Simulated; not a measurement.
TiFe under strain

All numbers below come from DFT r2SCAN, scalar-relativistic, plane waves, PAW. Run with 500 eV cutoff, 18×18×18 k-mesh, Gaussian smearing of 0.10 eV, collinear spin.

The relaxed crystal:

```
Ti Fe
1.0
     2.98916    0.00000    0.00000
     0.00000    2.98916    0.00000
     0.00000    0.00000    2.98916
Ti Fe
1 1
Cartesian
  1.4946 1.4946 1.4946
  0.0000 0.0000 0.0000
```

Deformation: all cell vectors scaled alike, the atoms relaxed, all within the symmetry that the strain leaves. Energies are extrapolated to zero smearing.

With moments and this functional the run may sit in a state above the lowest one. Starting moments were lost in some runs.

| strain (%) | ΔE (meV/atom) | a (Å) | b (Å) | c (Å) | moment (μB/cell) |
| --- | --- | --- | --- | --- | --- |
| -3.0 | -6.5 | 2.899 | 2.899 | 2.899 | 0.00 |
| -2.0 | -19.0 | 2.929 | 2.929 | 2.929 | 0.00 |
| -1.0 | -15.8 | 2.959 | 2.959 | 2.959 | 0.00 |
| +0.0 | 0.0 | 2.989 | 2.989 | 2.989 | 0.43 |
| +1.0 | 3.0 | 3.019 | 3.019 | 3.019 | 0.55 |
| +2.0 | 12.2 | 3.049 | 3.049 | 3.049 | 0.62 |
| +3.0 | 28.7 | 3.079 | 3.079 | 3.079 | 0.65 |

**Question.** Is the energy a smooth function of strain over this range?

**Answer.** No: a cubic fit misses a point by 6.7 meV/atom, so the structure or its electronic state changes along the series.

Cost: 7 of the runs behind this (r2SCAN single point; inputs of 2 atoms) needed 59 s to 12 min of wall time each (median 66 s), on one thread of Arm Neoverse V1. Launch command: `dft run input.yaml --threads 1 --pin off --max-ram 2560MiB --backend cpu --events-out ev --progress --plain --runs-dir out`. The hosts were shared, so the times are rough. The program was a development build.
